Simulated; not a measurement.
Input and output of a relaxation of cell and atoms on a 10-atom cell of ZnGeO₃ from a materials database (a plane-wave code, PBE-D3(BJ)). The input holds the cell as the database lists it.

```yaml
crystal:
  lattice:
    - [2.5226879821, 1.4564745856, 4.6942009829]
    - [-2.5226879821, 1.4564745856, 4.6942009829]
    - [0.0, -2.9129491711, 4.6942009829]
  atoms:
    - { symbol: Zn, position: [0.631633, 0.631633, 0.631633] }
    - { symbol: Zn, position: [0.368367, 0.368367, 0.368367] }
    - { symbol: Ge, position: [0.843653, 0.843653, 0.843653] }
    - { symbol: Ge, position: [0.156347, 0.156347, 0.156347] }
    - { symbol: O, position: [0.560933, 0.953628, 0.214182] }
    - { symbol: O, position: [0.953628, 0.214182, 0.560933] }
    - { symbol: O, position: [0.214182, 0.560933, 0.953628] }
    - { symbol: O, position: [0.439067, 0.046372, 0.785818] }
    - { symbol: O, position: [0.785818, 0.439067, 0.046372] }
    - { symbol: O, position: [0.046372, 0.785818, 0.439067] }
kpoints:
  mp_grid: { grid: [6, 6, 6] }
hamiltonian:
  xc: pbe
  dispersion: d3bj
scf:
  occupations: { method: fermi_dirac, width: 0.02 }
relax:
  f_tol: 0.005
  cell: {}
```

In the abridged output below, numbers in square brackets stand for lines, or ends of lines, that were taken out.
```
Pseudopotential: Zn, paw, valence charge 12, recommended cutoff 420 eV (normal)
Pseudopotential: Ge, paw, valence charge 14, recommended cutoff 420 eV (normal)
Pseudopotential: O, paw, valence charge 6, recommended cutoff 420 eV (normal)
Functional definition: PBE
Crystal: 10 atoms, lattice volume = 103.485 Å³
Basis set: ecut = 420 eV, 2043 PW (Γ)
Bands: 54, of which v1, the nominal top of the filled ones, is band 44 counted from 1 (43 counted from 0)
[1]
preconditioner: auto → Resta (q_TF=auto, 2.656 Å⁻¹)  ε∞=4.5  [insulator: Δε(μ)=2.116 eV  σ=0.020 eV  ℏωp=34.2 eV]
relax step 1: F+E_penalty+E_count = -18635.23986276 eV  max|allowed force component| = 6.223e-2 eV/Å  Δτ_max = 0.0000 Å  P = -3.989 GPa  Ω = 103.485 Å³
--- Relaxed structure (7 steps of the walk, 7 accepted, 2 SCFs on fresh bases) ---
[2]
```

Q: Give the withheld lines. They hold the relaxed structure, the symmetry found.

A:
```
[1]
Symmetry: 6 space group operations
Space group: R-3 (ITA 148)
[2]
  F+E_penalty+E_count = -18635.27145935 eV   max|allowed force component| = 1.946e-4 eV/Å
  cell:  # Å, volume = 101.0187 Å³
    - [2.506675, 1.447229, 4.641036]
    - [-2.506675, 1.447229, 4.641036]
    - [0.000000, -2.894459, 4.641036]
  atoms:
    - { symbol: Zn, position: [0.631551, 0.631551, 0.631551] }
    - { symbol: Zn, position: [0.368449, 0.368449, 0.368449] }
    - { symbol: Ge, position: [0.843905, 0.843905, 0.843905] }
    - { symbol: Ge, position: [0.156095, 0.156095, 0.156095] }
    - { symbol: O, position: [0.561391, 0.953724, 0.215296] }
    - { symbol: O, position: [0.953724, 0.215296, 0.561391] }
    - { symbol: O, position: [0.215296, 0.561391, 0.953724] }
    - { symbol: O, position: [0.438609, 0.046276, 0.784704] }
    - { symbol: O, position: [0.784704, 0.438609, 0.046276] }
    - { symbol: O, position: [0.046276, 0.784704, 0.438609] }
```
Only the leading digits can be foreseen; the rest is this run's record.

The walk took 7 steps, besides SCFs solved again on a fresh basis, and changed the volume by -2.4 %. The last SCF, on a fresh basis, lies 3.2 meV an atom below the first. At the end: space group R-3 (No. 148), trigonal; a = 5.013 Å, c = 13.923 Å in the conventional setting, 10.10 Å³ an atom. Zn is surrounded by 6 O at 2.00–2.32 Å; Ge is surrounded by 6 O at 1.89–1.95 Å; O is surrounded by 2 Ge at 1.89–1.95 Å and 2 Zn at 2.00–2.32 Å.

Run as `dft run input.yaml --threads 4 --pin off --max-ram 6451MiB --backend cpu --events-out ev --progress --plain --runs-dir out`. It took 57 s on 4 threads of Intel(R) Xeon(R) Processor @ 2.50GHz (Skylake/Cascade Lake) (shared host), load about 0.9 per core; peak host memory 0.63 GiB.

No spin polarisation and no zero-point or thermal motion.
